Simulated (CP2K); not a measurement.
A run of CP2K 2026.2:

rese2_bands.inp

```
&GLOBAL
  PROJECT rese2_bands
  RUN_TYPE ENERGY_FORCE
  PRINT_LEVEL LOW
&END GLOBAL
&FORCE_EVAL
  METHOD QS
  STRESS_TENSOR ANALYTICAL
  &DFT
    BASIS_SET_FILE_NAME BASIS_MOLOPT_UZH
    POTENTIAL_FILE_NAME POTENTIAL_UZH
    &MGRID
      CUTOFF 675
      REL_CUTOFF 60
      NGRIDS 5
    &END MGRID
    &QS
      METHOD GPW
      EPS_DEFAULT 1.0E-9
    &END QS
    &KPOINTS
      SCHEME MONKHORST-PACK 4 4 3
      GAMMA_CENTERED T
      SYMMETRY T
      SYMMETRY_BACKEND SPGLIB
    &END KPOINTS
    &SCF
      SCF_GUESS ATOMIC
      EPS_SCF 1.0E-6
      MAX_SCF 100
      ADDED_MOS 42
      CHOLESKY OFF
      EPS_EIGVAL 1.0E-7
      &DIAGONALIZATION ON
        ALGORITHM STANDARD
      &END DIAGONALIZATION
      &MIXING ON
        METHOD BROYDEN_MIXING
        ALPHA 0.4
        BETA 1.5
        NBUFFER 8
      &END MIXING
      &SMEAR ON
        METHOD FERMI_DIRAC
        ELECTRONIC_TEMPERATURE [K] 580.226
      &END SMEAR
    &END SCF
    &XC
      &XC_FUNCTIONAL
        &GGA_X_PBE_SOL
        &END GGA_X_PBE_SOL
        &GGA_C_PBE_SOL
        &END GGA_C_PBE_SOL
      &END XC_FUNCTIONAL
    &END XC
    &PRINT
      &KPOINTS ON
      &END KPOINTS
      &MULLIKEN ON
      &END MULLIKEN
      &MO ON
        ENERGIES T
        OCCUPATION_NUMBERS T
        &EACH
          QS_SCF 0
        &END EACH
        ADD_LAST NUMERIC
      &END MO
      &LOWDIN ON
      &END LOWDIN
      &HIRSHFELD ON
        SHAPE_FUNCTION DENSITY
      &END HIRSHFELD
      &BAND_STRUCTURE
        FILE_NAME bands.bs
        ADDED_MOS 2
        &KPOINT_SET
          UNITS B_VECTOR
          NPOINTS 8
          SPECIAL_POINT X 0.00000000 0.00000000 -0.50000000
          SPECIAL_POINT GAMMA 0.00000000 0.00000000 0.00000000
          SPECIAL_POINT Y 0.00000000 0.50000000 0.00000000
        &END KPOINT_SET
        &KPOINT_SET
          UNITS B_VECTOR
          NPOINTS 8
          SPECIAL_POINT L 0.00000000 0.50000000 -0.50000000
          SPECIAL_POINT GAMMA 0.00000000 0.00000000 0.00000000
          SPECIAL_POINT Z 0.50000000 -0.50000000 0.00000000
        &END KPOINT_SET
        &KPOINT_SET
          UNITS B_VECTOR
          NPOINTS 8
          SPECIAL_POINT N 0.50000000 -0.50000000 -0.50000000
          SPECIAL_POINT GAMMA 0.00000000 0.00000000 0.00000000
          SPECIAL_POINT M 0.50000000 0.00000000 0.00000000
        &END KPOINT_SET
        &KPOINT_SET
          UNITS B_VECTOR
          NPOINTS 8
          SPECIAL_POINT R 0.50000000 0.00000000 -0.50000000
          SPECIAL_POINT GAMMA 0.00000000 0.00000000 0.00000000
        &END KPOINT_SET
      &END BAND_STRUCTURE
    &END PRINT
  &END DFT
  &SUBSYS
    &CELL
      A 6.6065000000 0.0000000000 0.0000000000
      B -3.2505440691 5.8810702610 0.0000000000
      C -1.7331874072 -1.2020717223 6.3879812794
      PERIODIC XYZ
    &END CELL
    &COORD
      Re  -1.4742753512 3.4929826230 3.2304021330
      Re  3.0970438749 1.1860159157 3.1575791464
      Re  1.4530527555 3.4963781292 3.2342349218
      Re  0.1697157682 1.1826204095 3.1537463576
      Se  -3.2874939425 4.8130685038 1.8595413504
      Se  4.9102624662 -0.1340699651 4.5284399290
      Se  -3.3099564189 2.8169110266 4.9698494354
      Se  4.9327249426 1.8620875121 1.4181318440
      Se  -0.0415502071 2.8296348245 4.9647390503
      Se  1.6643187308 1.8493637142 1.4232422291
      Se  0.0157560575 4.8130685038 1.8595413504
      Se  1.6070124662 -0.1340699651 4.5284399290
    &END COORD
    &KIND Re
      BASIS_SET DZVP-MOLOPT-PBE-GTH-q15
      POTENTIAL GTH-PBE-q15
    &END KIND
    &KIND Se
      BASIS_SET DZVP-MOLOPT-PBE-GTH-q6
      POTENTIAL GTH-PBE-q6
    &END KIND
    &PRINT
      &ATOMIC_COORDINATES ON
      &END ATOMIC_COORDINATES
      &CELL ON
      &END CELL
      &SYMMETRY ON
      &END SYMMETRY
    &END PRINT
  &END SUBSYS
  &PRINT
    &FORCES ON
    &END FORCES
    &STRESS_TENSOR ON
    &END STRESS_TENSOR
  &END PRINT
&END FORCE_EVAL
```

Potentials or basis: POTENTIAL_UZH Re GTH-PBE-q15, Se GTH-PBE-q6; DZVP-MOLOPT-PBE-GTH basis.

Run with:

```console
$ OMP_NUM_THREADS=1 cp2k.psmp -i rese2_bands.inp -o rese2_bands.out
```

Hardware: 1 thread of Arm Neoverse V2 (shared host).

Problem. How long does it take, and how much memory?

Solution. Wall time 100 s on 1 thread of Arm Neoverse V2, with other jobs on the host, peak memory 1.2 GiB. Counts: scf iterations 17, k points 26, basis 208, bands 96, force evaluations 1.
